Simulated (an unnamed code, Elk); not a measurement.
## Bands of SnP

```yaml
crystal:
  lattice:
    - [-1.91550, 1.91550, 2.98150]
    - [1.91550, -1.91550, 2.98150]
    - [1.91550, 1.91550, -2.98150]
  atoms:
    - { symbol: Sn, position: [0.00000, 0.00000, 0.00000] }
    - { symbol: P, position: [0.42800, 0.42800, 0.00000] }
```

Atom numbers follow the list: Sn1, P2.

The cell is COD entry 4343767, as deposited and not checked against the literature; nothing was relaxed.

No spin–orbit coupling, which matters for the heavy atoms here.

Method: Elk 11.2.3 with local patches, DFT, PBE, all-electron APW+lo, Dirac cores, scalar-relativistic bands.

Numerical set-up: a Γ-centred 11×11×11 k mesh, Fermi–Dirac smearing of 0.0544 eV, R·Kmax = 8 on the mean sphere radius, lmax = 10, no spin polarisation; local orbitals for empty d or f shells were added to the species files; the unnamed code's LAPW agrees with Elk's plain run of this crystal in finding no gap (where the two part, Elk's levels and gaps are left out).

Points in fractions of the reciprocal vectors of this cell: Γ (0, 0, 0), X (0, 0, 0.5), P (0.25, 0.25, 0.25), N (0, 0.5, 0), M (0.5, 0.5, -0.5), S (0.353, 0.647, -0.353), S0 (-0.353, 0.353, 0.353). The path runs Γ–X–P–N–Γ–M–S–S0–Γ. Energies are in eV from the Fermi level; (×n) counts levels within 4 meV of each other, which need not be degenerate by symmetry.

List the levels at M between -5 and 5 eV.

-3.40, -3.27 (×2), 2.74.

List the levels at P between -5 and 5 eV.

-0.49, 2.72, 4.60 (×2).

List the levels at N between -5 and 5 eV.

-2.02, -0.88, 0.73, 1.79, 2.13, 2.93.

What is the band gap?

none: with an odd electron count and no spin polarisation the bands can't all be full, a metal in this set-up (in compounds, spin order or a distortion in a larger cell can open a gap).

Wall-clock times with 2 atoms in the input: unnamed code, 76 s on one thread of Arm Neoverse V2. The hosts were shared, so the times are rough. The unnamed code was a development build.
